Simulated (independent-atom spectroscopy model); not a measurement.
# Rb₂CaH₄: microprobe k-ratios

Material: Rb₂CaH₄, density 2.381 g/cm³ (from a cell in the Crystallography Open Database). k-ratios are calculated against notional pure-element standards by Monte Carlo with 8000 tracks; absorption is included, secondary fluorescence is not, and H to Be give no line.

Beam 10 keV at normal incidence, take-off angle 52.5°.

```tsv
line	mass share (%)	k-ratio	k / mass fraction	escaping fraction	mean depth (nm)
Rb Lα	79.5	0.724	0.91	0.91	350
Ca Kα	18.6	0.201	1.08	0.94	290
```

Run: 0.37 s of CPU time on 1 thread of Intel(R) Xeon(R) Processor @ 2.60GHz (shared host), peak memory 0.87 GiB. The time includes the standards where they had not yet been cached.
